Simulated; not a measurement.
# Ti3AlC2: how the free axis answers a strain

Ti3AlC2, P6_3/mmc, a = 3.069 Å, c = 18.632 Å. The structure is a COD entry; whether it is the stable form wasn't checked. The program: r2SCAN, PAW, 500 eV, Γ-centred 12×12×2 mesh on 12 atoms, Gaussian smearing 0.10 eV; no spin polarisation. Series: biaxial strain in the a-b plane, c and atoms relaxed; x is the strain in per cent. y is the change of c in per cent of 18.632 Å.

| x (%) | y (%) |
| --- | --- |
| -2.0 | ? |
| -1.0 | 0.44 |
| 0.0 | 0.00 |
| 1.0 | -0.44 |
| 2.0 | -0.87 |

Task: Fit y = c1 x + c2 x² to the other rows, say what c1 measures, and predict the missing y.

Result: Least squares on the rows shown. y = −0.4391 x + 0.001818 x². With no stress along c, c1 = −2C13/C33 = -0.439. At x = -2.0 the fit asked for gives 0.89 %. The run gave 0.89 %, the same to the digits shown. The form still works here, 33 % of the fitted range beyond its end.

Cost: 5 runs of about 15 core-minutes in all, on Arm Neoverse V2 (shared hosts).